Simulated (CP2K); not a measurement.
# SiO2 in CP2K: the effect of dispersion

SiO2:

```
CELL_PARAMETERS angstrom
4.23317 0.00000 0.00000
0.00000 4.23317 0.00000
0.00000 0.00000 2.69349
ATOMIC_POSITIONS crystal
Si 0.00000 0.00000 0.00000
Si 0.50000 0.50000 0.50000
O 0.80684 0.19316 0.50000
O 0.30684 0.30684 0.00000
O 0.19316 0.80684 0.50000
O 0.69316 0.69316 0.00000
```

The cell comes from a database or a generator and needn't be the stable form of this composition.

Alike in all runs:

| Quantity | Value |
| --- | --- |
| Program | CP2K 2026.2 |
| Task | single point |
| Functional | r2SCAN |
| Potentials or basis | POTENTIAL_UZH Si GTH-SCAN-q4, O GTH-SCAN-q6; DZVP-MOLOPT-SCAN-GTH basis |
| Density cutoff | 11565 eV |
| k mesh | 6 × 6 × 10 |
| Occupations | fermi-dirac, width 0.05 eV |
| Spin | no spin polarisation |

```tsv
dispersion	pressure (GPa)
none	-8.2
D3(BJ)	-10.4
D4	-10.0
rVV10	?
D3(BJ)+ATM	-9.8
```

Question: What does the run with dispersion rVV10 give?

Answer: Pressure -9.1 GPa.

Caveats: the basis of atomic orbitals isn't converged, which shifts pressures, moduli and gaps.

Cost: 5 timed runs behind this (inputs of 6 atoms) took 22 to 60 s of wall time each (median 22 s), on 4 MPI ranks of Arm Neoverse V2. For example: r2SCAN+D3(BJ) single point, 22 s; r2SCAN single point, 22 s; r2SCAN+D4 single point, 23 s. Each time covers all that its run computed. The hosts were shared with other jobs, which can slow a run.
